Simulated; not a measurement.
Input and command of a calculation (plane waves; scalar-relativistic PAW potentials unless the input names others):

```yaml
crystal:
  lattice:
    - [4.389047079, 0.0, 0.0]
    - [-2.1945235395, 3.8010262688, 0.0]
    - [0.0, 0.0, 5.3670903487]
  atoms:
    - { symbol: Ba, position: [0.0, 0.0, 0.0] }
    - { symbol: Ga, position: [0.3333333333, 0.6666666667, 0.5] }
    - { symbol: Si, position: [0.6666666667, 0.3333333333, 0.5] }
basis:
  ecutwfc: 420
kpoints:
  mp_grid: { grid: [12, 12, 8] }
hamiltonian:
  xc: pbe
  hubbard: { sites: [{ species: Ga, l: p, u_eff: 20.0 }] }
scf:
  occupations: { method: gaussian, width: 0.1 }
  max_iter: 60
output:
  forces: true
  eigenvalues: true
  stress: true
```

```bash
dft run input.yaml --threads 1 --pin off --max-ram 1331MiB --backend cpu --events-out ev --progress --plain --runs-dir out
```

Abridged log:
```
Ba: projections on atomic orbitals take those of the free atom [Kr 4d10] 5s2 5p6 6s2, of charge +0.00 (hamiltonian.pseudopotentials.projection_atoms); the dataset's partial waves leave at most 9.7e-6 of an orbital's norm unspanned inside its sphere
Ga: projections on atomic orbitals take those of the free atom [Ar] 3d10 4s2 4p1, of charge +0.00 (hamiltonian.pseudopotentials.projection_atoms); the dataset's partial waves leave at most 1.1e-6 of an orbital's norm unspanned inside its sphere
Si: projections on atomic orbitals take those of the free atom [Ne] 3s2 3p2, of charge +0.00 (hamiltonian.pseudopotentials.projection_atoms); the dataset's partial waves leave at most 6.1e-8 of an orbital's norm unspanned inside its sphere
Pseudopotentials: kind: paw
Pseudopotential: Ba, paw, valence charge 10, recommended cutoff 420 eV (normal)
Pseudopotential: Ga, paw, valence charge 13, recommended cutoff 420 eV (normal)
Pseudopotential: Si, paw, valence charge 4, recommended cutoff 420 eV (normal)
Functional definition: PBE
Crystal: 3 atoms, lattice volume = 89.539 Å³
Basis set: ecut = 420 eV, 1751 PW (Γ), exchange–correlation on 60×60×72 points (8 copies of the dense FFT grid, shifted against one another)
Bands: 18, of which v1, the nominal top of the filled ones, is band 14 counted from 1 (13 counted from 0)
Symmetry: 12 space group operations
Space group: P-6m2 (ITA 187), of the structure as read, at distance tolerance 4.5e-5 Å
k-points: 95 of 1152 (time reversal used)
Initial density: superposition of atomic densities (chi_scale 0.1, normalization cell, long waves of neutral atoms under a Hubbard term (reshape's long-wave potential 0.00 eV rms, cloud 3.37 Å wide))
Initial wavefunctions: pseudopotential atomic-orbital guess
Functional: x = pbe(κ = 0.804, μ = 0.21951497), c = pbe(β = 0.06672455)
SCF iter   1: F=—  HF=-10360.077474 eV  |F-HF|=—  |Δ(HF+E_count)|=         —  Δρ=4.93e-2  dr2=6.31e0  ethr=3.10e-3  ⟨swp⟩=8.7  Hψ=11588  notcnv=0
SCF iter   2: F=—  HF=-10358.723909 eV  |F-HF|=—  |Δ(HF+E_count)|=    1.35e0  Δρ=3.03e-2  dr2=2.64e0  ethr=3.10e-3  ⟨swp⟩=3.0  Hψ=4432  notcnv=0  defer=24
SCF iter   3: F=—  HF=-10358.049083 eV  |F-HF|=—  |Δ(HF+E_count)|=   6.75e-1  Δρ=2.18e-2  dr2=7.09e-1  ethr=3.10e-3  ⟨swp⟩=3.1  Hψ=3715  notcnv=0  defer=24
SCF iter   4: F=—  HF=-10357.669323 eV  |F-HF|=—  |Δ(HF+E_count)|=   3.80e-1  Δρ=4.62e-3  dr2=3.37e-2  ethr=2.63e-3  ⟨swp⟩=3.1  Hψ=4413  notcnv=0  defer=25
SCF iter   5: F=—  HF=-10357.719487 eV  |F-HF|=—  |Δ(HF+E_count)|=   5.02e-2  Δρ=2.04e-3  dr2=7.04e-3  ethr=1.25e-4  ⟨swp⟩=3.5  Hψ=4044  notcnv=0  defer=25
SCF iter   6: F=—  HF=-10357.721719 eV  |F-HF|=—  |Δ(HF+E_count)|=   2.23e-3  Δρ=6.66e-4  dr2=6.90e-4  ethr=2.61e-5  ⟨swp⟩=2.5  Hψ=3210  notcnv=0  defer=25
SCF iter   7: F=—  HF=-10357.721905 eV  |F-HF|=—  |Δ(HF+E_count)|=   1.86e-4  Δρ=1.94e-4  dr2=8.86e-5  ethr=2.56e-6  ⟨swp⟩=3.7  Hψ=3635  notcnv=0  defer=23
SCF iter   8: F=—  HF=-10357.721905 eV  |F-HF|=—  |Δ(HF+E_count)|=   9.00e-8  Δρ=4.65e-5  dr2=3.22e-6  ethr=3.28e-7  ⟨swp⟩=3.0  Hψ=3261  notcnv=0  defer=23
SCF iter   9: F=—  HF=-10357.721906 eV  |F-HF|=—  |Δ(HF+E_count)|=   6.87e-7  Δρ=1.23e-5  dr2=2.21e-7  ethr=1.19e-8  ⟨swp⟩=2.2  Hψ=2256  notcnv=0  defer=23
SCF iter  10: F=-10357.721906 eV  HF=-10357.721906 eV  |F-HF|=1.06e-8  |Δ(HF+E_count)|=   9.37e-8  Δρ=4.28e-6  dr2=1.80e-8  ethr=3.70e-10  ⟨swp⟩=10.8  Hψ=11152  notcnv=0
SCF 1 converged in 10 iterations: F = -10357.721906 eV  dr2 = 1.80e-8
SCF converged after 10 iterations
Free energy (F): -10357.721906 eV
Harris-Foulkes:  -10357.721906 eV  (|F-HF|=1.06e-8)
Internal energy: -10357.712981 eV  (E = F + TS)
E sigma→0 (E₀):  -10357.717443 eV
Entropy (-TS):   -0.008924 eV (-2.975 meV/atom)
Fermi energy:    9.015131 eV
--- Forces (eV/Å), atoms counted from 1 ---
  atom   1  Ba     0.00000000     0.00000000     0.00000000
  atom   2  Ga     0.00000000     0.00000000     0.00000000
  atom   3  Si     0.00000000     0.00000000     0.00000000
--- Stress (GPa, compression-positive) ---
       10.366349       0.000000       0.000000
        0.000000      10.366349       0.000000
        0.000000       0.000000       0.056147
  P = ⅓ Tr σ = 6.9296 GPa (69.296 kbar)
Occupation matrices written to <dir>
```

Problem. What should be changed?

Solution. The fault is an enormous or negative U (hamiltonian.hubbard: not typed → {"sites": [{"species": "Ga", "l": "p", "u_eff": 20.0}]}, the first being the value of the sound run). Setting it back cures it. The run converged all the same, with an energy at zero smearing 4.0 eV/atom above the reference's (the Hamiltonian itself differs), pressure 6.93 GPa, largest force 0.000 eV/Å, no gap on the mesh, so convergence alone doesn't show that an input is right. A reference run from the same start on usual settings converged with pressure -3.68 GPa, largest force 0.000 eV/Å, no gap on the mesh.

Timing: 5 timed runs behind this needed 1.4 to 28 s of wall time each (median 8.2 s), on one thread (processor not recorded). For example: PBE single point, 8.2 s. The program was a development build.
